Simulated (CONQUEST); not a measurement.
Crystal: CuI.

```
I Cu
1.0
     4.09020    0.00000    0.00000
     0.00000    4.09020    0.00000
     0.00000    0.00000    6.55146
I Cu
2 2
Direct
  0.50000 0.00000 0.25697
  0.00000 0.50000 0.74303
  0.00000 0.00000 0.00000
  0.50000 0.50000 0.00000
```

Measurements of this composition are mostly on another form, of space group No. 216.

```yaml
Program: CONQUEST 1.3
Task: single point
Functional: PBE
Potentials_or_basis: PseudoDojo NC PBE, DZP, grid cutoff 150 Ha
k_mesh: 7 × 7 × 4
Occupations: fermi-dirac, width 0.05 eV
Spin: no spin polarisation
```

On this cell: pressure 2.8 GPa; largest force 0.575 eV/Å; band gap on the k mesh 2.01 eV, direct.

The same run follows on a disturbed copy (atoms moved at random, drawn with an rms of 0.05 Å):

```
CELL_PARAMETERS angstrom
4.09020 0.00000 0.00000
0.00000 4.09020 0.00000
0.00000 0.00000 6.55146
ATOMIC_POSITIONS crystal
I 0.50492 0.00001 0.25139
I 0.00354 0.50959 0.73740
Cu 0.00996 0.99713 0.99734
Cu 0.49484 0.50532 0.00290
```

What does the disturbed cell give?

The energy moves by +3.6 meV/atom; pressure 2.7 GPa; largest force 0.783 eV/Å; band gap on the k mesh 2.01 eV, direct.

Forces on the atoms (eV/Å):
```
I    0.090  0.123  0.769
I   -0.091 -0.156 -0.427
Cu  -0.071  0.139 -0.127
Cu   0.083 -0.115 -0.214
```

Stress tensor (GPa, compression positive):
```
 2.20 -0.01  0.42
-0.01  2.74  0.59
 0.42  0.59  3.14
```

Caveats: spin-orbit coupling is left out, which moves the levels of the heavy elements; the basis of atomic orbitals isn't converged, which shifts pressures, moduli and gaps; this functional lacks dispersion, which binds the layers, so the pressure and a relaxed spacing across them are unreliable (some runs).

Of two timed runs behind this (PBE single point), the shorter took 52 s of wall time and the longer 55 s, on one thread of Intel Xeon Platinum 8488C (Sapphire Rapids). Launch command: `Conquest`. The hosts were shared with other jobs.
